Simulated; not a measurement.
Runs of the program on SbAs. Symmetry: R3m, No. 160, trigonal system. Conventional cell: a = 4.065 Å, b = 4.065 Å, c = 11.150 Å, α = 90.00°, β = 90.00°, γ = 120.00°. Around Sb (site symmetry 3m) lie 3 As at 2.73 Å. As (site symmetry 3m) is surrounded by 3 Sb at 2.73 Å. The cell is a database's computed one.

```tsv
task	level	potentials or basis	spin	cell	cutoff (eV)	points for each segment of the path	gap on the mesh (eV)	pressure (GPa)	V0 of scaled cells (Å³/atom)	B0 (GPa)	largest force (eV/Å)
band structure	BLYP	built-in PAW	off	as given	420	14	none	(b)	-	-	0.16
equation of state	r2SCAN	built-in PAW	off	as given	500	-	-	-	26.53	63	-
equation of state	PBEsol	built-in PAW	SOC, no magnetisation	as given	420	-	-	-	25.89	65	-
relaxation of cell and atoms	RPBE+D4	built-in PAW	off	relaxed	420	-	none	0.0	-	-	-
equation of state	PBEsol	PseudoDojo PBEsol	off	as given	1143	-	-	-	25.87	66	-
equation of state	PBE	built-in PAW polarizable	off	as given	420	-	-	-	27.10	59	-
equation of state	PBE	built-in PAW	off	as given	420	-	-	-	27.10	59	-
density of states	PBE	built-in PAW	off	as given	420	-	none	(a)	-	-	0.16
```

Alike in all rows: k mesh 8 × 8 × 8; smearing fermi-dirac 0.05 eV.

Problem. Estimate the missing entries.

Solution. (a) 1.1; (b) 5.5.

Caveats: the cell was scaled at fixed shape and fractional positions, which overstates the stiffness of a crystal with free parameters, most of all of layers and chains (some runs); the PAW data sets come from PBE, with cores solved anew for the run's functional, which leaves a small shift of forces and pressure (some runs); spin-orbit coupling is left out, which moves the levels of the heavy elements (some runs); the PAW data sets were made with another functional, which shifts forces and pressure a little (some runs); the plane-wave basis is chosen anew once the cell has moved, so the energies of steps on either side of that aren't comparable (some runs); pairwise dispersion overbinds metals, which lowers pressure and volume (some runs).

A k mesh can miss the band edges, and rows without SOC leave out spin-orbit coupling on As, Sb.

A gap of «none» marks a metal or a gap under the smearing width.

Time and hardware: 8 timed runs behind this (inputs of 2 atoms) took 5.1 to 88 s of wall time each (median 20 s), on 2 threads of AMD EPYC 7B13 (Zen 3). For example: BLYP band structure, 5.1 s; PBE equation of state (2 runs), 18 s each; RPBE+D4 cell relaxation, 21 s; r2SCAN equation of state, 39 s; PBEsol equation of state, 60 s; PBEsol equation of state with spin-orbit coupling, 88 s. The times give a sense of scale, and aren't a controlled comparison. The hosts were shared with other jobs. The program was a development build.
